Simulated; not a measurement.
# Ti3GeC2: properties at the relaxed cell

One table from this session's results is given with a row withheld; the runs are named, their logs left out.

Method: DFT PBE, scalar-relativistic, plane waves, PAW.

### The structure to begin with

The structure is hexagonal, space group P6_3/mmc (No. 194). Conventional cell: a = 3.096 Å, b = 3.096 Å, c = 17.911 Å, α = 90.00°, β = 90.00°, γ = 120.00°. Around Ti (site symmetry 3m) lie 3 C at 2.09 Å. Ti (site symmetry -3m) is surrounded by 6 C at 2.20 Å. Ge (site symmetry -6m2) has 6 Ti at 2.77 Å and 6 Ge at 3.10 Å as nearest neighbours. C (site symmetry 3m) has 6 Ti at 2.09 to 2.20 Å as nearest neighbours.

Coordinates:

```xyz
12
Lattice="3.0955 0.0000 0.0000 -1.5478 2.6808 0.0000 0.0000 0.0000 17.9114" Properties=species:S:1:pos:R:3 pbc="T T T"
Ti    1.5478    0.8936   15.5460
Ti    0.0000    1.7872    2.3655
Ti    0.0000    1.7872    6.5903
Ti    1.5478    0.8936   11.3212
Ti    0.0000    0.0000    0.0000
Ti    0.0000    0.0000    8.9557
Ge    0.0000    0.0000   13.4336
Ge    0.0000    0.0000    4.4779
C     1.5478    0.8936    7.6743
C     0.0000    1.7872   10.2371
C     0.0000    1.7872   16.6300
C     1.5478    0.8936    1.2814
```

It goes back to an entry of the Materials Project, which need not be the stable form.

This cell was relaxed beforehand with the same method: volume 12.39 Å³/atom, gap on the mesh none (metal).

Set-up of the first run:

Input file input.yaml:

```yaml
crystal:
  lattice:
    - [3.0955187387, 0.0, 0.0]
    - [-1.5477593693, 2.6807978656, 0.0]
    - [0.0, 0.0, 17.9114433873]
  atoms:
    - { symbol: Ti, position: [0.6666666667, 0.3333333333, 0.8679361563] }
    - { symbol: Ti, position: [0.3333333333, 0.6666666667, 0.1320638437] }
    - { symbol: Ti, position: [0.3333333333, 0.6666666667, 0.3679361563] }
    - { symbol: Ti, position: [0.6666666667, 0.3333333333, 0.6320638437] }
    - { symbol: Ti, position: [0.0, 0.0, 0.0] }
    - { symbol: Ti, position: [0.0, 0.0, 0.5] }
    - { symbol: Ge, position: [0.0, 0.0, 0.75] }
    - { symbol: Ge, position: [0.0, 0.0, 0.25] }
    - { symbol: C, position: [0.6666666667, 0.3333333333, 0.4284577491] }
    - { symbol: C, position: [0.3333333333, 0.6666666667, 0.5715422509] }
    - { symbol: C, position: [0.3333333333, 0.6666666667, 0.9284577491] }
    - { symbol: C, position: [0.6666666667, 0.3333333333, 0.0715422509] }
basis:
  ecutwfc: 420
kpoints:
  mp_grid: { grid: [15, 15, 2] }
hamiltonian:
  xc: pbesol
scf:
  occupations: { method: gaussian, width: 0.1 }
output:
  forces: true
  stress: true
  eigenvalues: true
relax:
  adjacent_minimum: "off"
  f_tol: 0.005
  max_steps: 50
  cell: { stress_tol: 0.05 }
```

Started as:

```sh
$ dft run input.yaml --threads 4 --pin off --max-ram 10240MiB --backend cpu --events-out ev --progress --plain --runs-dir out
```

Steps of the session up to this table: Relaxing with PBEsol; Relaxing with PBE+D3(BJ); Relaxing with LDA; The cell under r2SCAN.

One of the session's tables, all rows but one given; the rest of the session is left out.

It belongs to the step «One structure, several functionals». 

| functional | a (Å) | b (Å) | c (Å) | volume (Å³/atom) |
| --- | --- | --- | --- | --- |
| PBE | 3.096 | 3.096 | 17.911 | 12.39 |
| PBEsol | 3.064 | 3.064 | 17.721 | 12.01 |
| PBE+D3(BJ) | 3.061 | 3.061 | 17.700 | 11.97 |
| LDA | 3.041 | 3.041 | 17.554 | 11.71 |
| r2SCAN | ? | ? | ? | ? |

Estimate the missing values for r2SCAN.

The run gave: a (Å): 3.090; b (Å): 3.090; c (Å): 17.814; volume (Å³/atom): 12.27. In the column «a (Å)» it lies between PBEsol (3.064) and PBE (3.096).

Wall times with 12 atoms in the input, where recorded: PBEsol cell relaxation, 59 s; PBE+D3(BJ) cell relaxation, 59 s; PBE cell relaxation, 65 s; LDA cell relaxation, 89 s; r2SCAN cell relaxation, 1.7 min. They ran on 4 threads of Arm Neoverse V1. This isn't a like-for-like benchmark. The hosts were shared, so the times are rough. The program was a development build.
